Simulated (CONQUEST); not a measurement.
GaAs:

```
As Ga
1.0
     3.99359    0.00000    0.00000
     0.00000    6.58611    0.00000
     0.00000    0.00000    6.91710
As Ga
4 4
Direct
  0.00000 0.87402 0.33333
  0.50000 0.87402 0.83333
  0.00000 0.37402 0.66667
  0.50000 0.37402 0.16667
  0.00000 0.49998 0.33333
  0.50000 0.49998 0.83333
  0.00000 0.99998 0.66667
  0.50000 0.99998 0.16667
```

Measurements of this composition are mostly on another form, of space group No. 216.

Base run:

| Quantity | Value |
| --- | --- |
| Program | CONQUEST 1.3 |
| Functional | PBE |
| Potentials or basis | PseudoDojo NC PBE, SZ, grid cutoff 120 Ha |
| k mesh | 5 × 3 × 3 |
| Occupations | fermi-dirac, width 0.05 eV |
| Spin | no spin polarisation |

Its results: band gap on the k mesh 0.74 eV; pressure 7.5 GPa; largest force 0.060 eV/Å.

Question: The run is repeated on the same cell with these changes: potentials or basis from PseudoDojo NC PBE, SZ, grid cutoff 120 Ha to PseudoDojo NC PBE, DZ, grid cutoff 120 Ha. What comes out?

Answer: Band gap on the k mesh 0.46 eV; pressure 3.6 GPa; largest force 0.026 eV/Å.

Caveats: the atomic basis is small; the basis of atomic orbitals isn't converged, which shifts pressures, moduli and gaps; the box holds several primitive cells, so bands are folded and the points are those of the box's own zone (some runs); an odd mesh through Γ misses points on the zone boundary, where band edges often lie (some runs).

Of two timed runs behind this (PBE single point), the shorter needed 22 s of wall time and the longer 35 s, on one thread of Intel Xeon 6975P-C (Granite Rapids). Launch command: `OMP_NUM_THREADS=1 Conquest`. The hosts were shared with other jobs.
